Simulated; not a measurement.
**LaSF**

The computed numbers are results of r²SCAN, scalar-relativistic (no spin polarisation) in a plane-wave PAW code at 500 eV, 6×6×4 k-mesh, Gaussian smearing of 0.05 eV. The datasets are the program's generated set soft_2.

```xyz
6
Lattice="4.0538 0.0000 0.0000 0.0000 4.0538 0.0000 0.0000 0.0000 6.9737" Properties=species:S:1:pos:R:3 pbc="T T T"
La    2.0269    0.0000    1.6032
La    0.0000    2.0269    5.3705
S     2.0269    0.0000    4.5443
S     0.0000    2.0269    2.4294
F     0.0000    0.0000    0.0000
F     2.0269    2.0269    0.0000
```

The chain of runs began from a cell as deposited in COD, expanded in volume.

The run above is the reference. The same cell was run again with other input settings; several of them aren't fit for production, so the rows show the settings' effect and aren't properties of the material.

```tsv
keys changed	outcome	ΔE (meV/atom)	P (GPa)	gap on the mesh (eV)	cell moment (μB)	largest force component (eV/Å)	SCF iterations	rough core-seconds	new warnings
none (reference)	converged	0.0	0.0	1.87	–	0.004	–	–	–
basis.ecutwfc: 500 → "25.7 Ry"	converged	34.1	0.0	1.87	–	0.006	7	11	cutoff below recommended
kpoints.mp_grid.grid: [6, 6, 4] → [3, 3, 2]; scf.initial_density.chi_scale: 0.3; scf.occupations.method: "gaussian" → "cold"; scf.occupations.width: 0.05 → 0.01	converged	4.2	0.1	1.86	–	0.005	12	11	–
scf.occupations.width: 0.05 → null; scf.occupations.method: "gaussian" → "tetrahedron"; basis.xc_grid: 1	converged	0.1	0.0	1.87	–	0.008	7	17	band table not solved further; tetrahedron derivatives may miss energy slope
scf.mixing.algorithm: "msr1"; scf.mixing.beta: 0.9	converged	0.0	0.0	1.87	–	0.004	7	17	–
basis.ecutwfc: 500 → "500 eV"	converged	0.0	0.0	1.87	–	0.004	7	17	–
```

These changes also left energy (to 0.1 meV/atom), pressure, gap, moment and forces as in the reference: scf.mixing.algorithm: "anderson"; scf.mixing.beta: 0.3; scf.mixing.ndim: 16; accuracy: "low" | basis.ecutwfc: 500 → "500 eV"; scf.initial_density.chi_scale: 0.0.

ΔE is the energy with the smearing extrapolated to zero. It is left out where the change alters the Hamiltonian or the spin treatment. The varied runs start from atomic densities (corrected by the program's trained start where that serves), with the default search for lower states unless a row changes it.

Task: What happens with these changes: basis.ecutwfc: 500 → "200 eV"; scf.mixing.algorithm: "broyden"; scf.mixing.beta: 0.7; scf.mixing.ndim: 2?

Result: outcome converged, ΔE (meV/atom) 4017.9, P (GPa) 3.0, gap on the mesh (eV) 1.85, largest force component (eV/Å) 0.368, SCF iterations 9, rough core-seconds 7, new warnings cutoff below recommended.

Task: What happens with these changes: hamiltonian.xc: "r2scan" → "revpbe"; scf.mixing.preconditioner: "ldos"; scf.occupations.method: "gaussian" → "cold"?

Result: outcome converged, P (GPa) 2.9, gap on the mesh (eV) 1.55, largest force component (eV/Å) 0.271, SCF iterations 7, rough core-seconds 12.

Of the reference: Semilocal functionals underestimate band gaps, commonly by a third or more. For elements this heavy, spin–orbit coupling would shift levels and gaps; it isn't included here.

Hardware used for the timed runs behind this: 4 threads of Arm Neoverse V1. The hosts were shared, and the program was a development build.
